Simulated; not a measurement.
## Pb: atoms shaken at random, then relaxed with the cell

Theory: DFT, r2SCAN, all-electron LAPW, scalar-relativistic.

Command: `dft run input.yaml --threads 1 --pin off --max-ram 2048MiB --backend cpu --events-out ev --progress --plain --runs-dir out` The run took 3.3 min on 1 thread of Arm Neoverse V2 (shared host).

```yaml
crystal:
  lattice:
    - [3.48, 0.0, 0.0]
    - [-1.74, 3.0137684052, 0.0]
    - [0.0, 0.0, 5.59]
  atoms:
    - { symbol: Pb, position: [0.3412285433, 0.6409937167, 0.25088741] }
    - { symbol: Pb, position: [0.6583243567, 0.3297717233, 0.77050213] }
kpoints:
  mp_grid: { grid: [7, 7, 4] }
scf:
  occupations: { method: fermi_dirac, width: 0.05 }
hamiltonian:
  xc: r2scan
  pseudopotentials: { kind: all_electron, lapw: { basis_error: 0.001 } }
output:
  forces: true
  stress: true
relax:
  f_tol: 0.01
  max_steps: 80
  cell: {}
```

Spin–orbit coupling is left out, though it moves levels of the heavy atoms by tenths of an eV or more.

The cell comes from COD entry 1537623, which wasn't checked; take it as a given geometry. The listed cell was then made from it by scaling, straining or moving an atom.

Each frame lists the cell vectors (Å), then Cartesian positions (Å) and forces (eV/Å). Free energies count from the first step, -1136268.5023 eV.

The walk took 9 evaluations in all; steps that aren't listed are left out.

Step 1: E = 0.0 meV, P = 2.99 GPa

```
cell 3.4800 0.0000 0.0000 -1.7400 3.0138 0.0000 0.0000 0.0000 5.5900
Pb    0.0721    1.9318    1.4025    -0.024   0.014   0.233
Pb    1.7172    0.9939    4.3071     0.024  -0.014  -0.233
```

Step 2:

```
cell 3.5680 -0.0102 -0.0141 -1.7928 3.0845 0.0166 -0.0227 0.0177 5.7284
Pb    0.0534    1.9837    1.4832
Pb    1.7494    1.0185    4.3697
```

Step 3: E = -36.6 meV, P = -0.17 GPa

```
cell 3.5555 -0.0147 -0.0127 -1.7905 3.0726 0.0157 -0.0204 0.0174 5.6901
Pb    0.0501    1.9743    1.4703    -0.009   0.003   0.001
Pb    1.7448    1.0115    4.3441     0.009  -0.003  -0.001
```

Step 4: E = -37.6 meV, P = -0.01 GPa

```
cell 3.5602 -0.0322 -0.0017 -1.8080 3.0892 0.0041 -0.0027 0.0060 5.6421
Pb    0.0363    2.0001    1.4707    -0.011  -0.001   0.002
Pb    1.7645    0.9728    4.2944     0.011   0.001  -0.002
```

Step 5: E = -38.0 meV, P = 0.02 GPa

```
cell 3.5607 -0.0259 -0.0007 -1.8028 3.0834 0.0021 -0.0011 0.0033 5.6411
Pb    0.0307    1.9966    1.4698    -0.008   0.001   0.003
Pb    1.7772    0.9741    4.2934     0.008  -0.001  -0.003
```

Step 6: E = -37.5 meV, P = 0.19 GPa, step rejected

```
cell 3.5625 0.0090 0.0070 -1.7734 3.0686 -0.0104 0.0112 -0.0129 5.6145
Pb    0.0025    2.0038    1.4656     0.021  -0.002  -0.016
Pb    1.8482    0.9710    4.2658    -0.021   0.002   0.016
```

Step 7: E = -38.7 meV, P = -0.01 GPa

```
cell 3.5603 -0.0051 0.0002 -1.7845 3.0741 -0.0007 0.0003 -0.0011 5.6411
Pb    0.0255    1.9976    1.4702    -0.001   0.003   0.000
Pb    1.8011    0.9804    4.2910     0.001  -0.003   0.000
```

Q: Give the energy and forces of step 2.

A: E = -33.4 meV, P = -0.80 GPa
```
Pb    0.0534    1.9837    1.4832    -0.007   0.002  -0.015
Pb    1.7494    1.0185    4.3697     0.007  -0.002   0.015
```

Q: How does the relaxation end?

A: It converges, with a = 3.557 Å, b = 3.557 Å, c = 5.632 Å, α = 90.00°, β = 90.00°, γ = 120.01° for the cell as listed; within 0.05 Å it has space group P6_3/mmc; smaller departures are within what the tolerances leave open. The last solve (on a basis chosen afresh for the final cell, so its energy is not quite comparable) gives E = -38.8 meV, P = -0.01 GPa:
```
cell 3.5571 -0.0003 0.0000 -1.7788 3.0798 0.0000 0.0000 0.0000 5.6317
Pb    0.0252    2.0077    1.4682     0.000   0.000   0.000
Pb    1.8035    0.9818    4.2840     0.000   0.000   0.000
```
